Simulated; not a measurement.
Computed with an electronic-structure code, DFT PBE, scalar-relativistic, plane waves, PAW. Settings: cutoff 420 eV, Γ-centred meshes spaced at most about 0.3 Å⁻¹, and about 0.25 Å⁻¹ or finer for metals (2π included), Gaussian smearing. No spin polarisation.

Each guess is relaxed in cell and atoms at zero pressure, on a coarse mesh first where it starts far from rest and then on a converged one. The steps can't lower the symmetry of the start, but it can rise. Energies are static (0 K, no zero-point motion).

Two unrelaxed guesses for Nb₂C:

Guess 1.

```xyz
6
Lattice="3.9413 0.0000 0.0000 0.0000 3.9413 0.0000 0.0000 0.0000 6.0358" Properties=species:S:1:pos:R:3 pbc="T T T"
Nb    0.9506    1.9707    0.0000
Nb    2.9907    1.9707    0.0000
Nb    1.9707    0.9506    3.0179
Nb    1.9707    2.9907    3.0179
C     1.9707    1.9707    1.5090
C     1.9707    1.9707    4.5269
```

Guess 2.

```xyz
3
Lattice="3.2927 0.0000 0.0000 0.0000 3.2927 0.0000 0.0000 0.0000 5.0312" Properties=species:S:1:pos:R:3 pbc="T T T"
Nb    1.6464    1.6464    2.5156
Nb    1.6464    1.6464    0.0000
C     0.0000    0.0000    2.5156
```

Question: Which guess leads to the lower structure, and by how much?

Answer: Guess 2 ends lower, by 0.84 eV/atom. Guess 1: P4_2/mmc at 15.6 Å³/atom → P4_2/mmc at 26.3 Å³/atom; Guess 2: P4/mmm at 18.2 Å³/atom → P4/mmm at 16.8 Å³/atom. Counting C atoms around Nb (those within 1.25 times the shortest such distance or 1.15 times the sum of covalent radii; the shortest distance is added where it is long for a bond; a slash parts the counts of unlike sites), the end of guess 1 has Nb 2 and the end of guess 2 has Nb 4/8 from 3.5 Å. End of guess 1. Conventional cell: a = 5.115 Å, c = 6.026 Å. Nb has 2 C at 2.06 Å, 1 Nb at 2.31 Å and 1 Nb at 2.81 Å; C has 4 Nb at 2.06 Å. End of guess 2. Conventional cell: a = 3.011 Å, c = 5.574 Å. Around Nb on its first site lie 4 C at 2.13 Å, 2 Nb at 2.79 Å and 4 Nb at 3.01 Å; around Nb on its second site lie 2 Nb at 2.79 Å, 4 Nb at 3.01 Å and 8 C at 3.51 Å; C has 4 Nb at 2.13 Å, 4 C at 3.01 Å and 8 Nb at 3.51 Å.

Ends held by symmetry can be saddle points. Neither end is the lowest form computed: that has space group Pnma (No. 62), is reached from a Materials Project cell and lies 1.35 eV/atom below the better end. Even the lowest of the cells shown lies +0.84 eV/atom against the elements. Some types were kept out of the candidates beforehand, so the set may lack a known form.
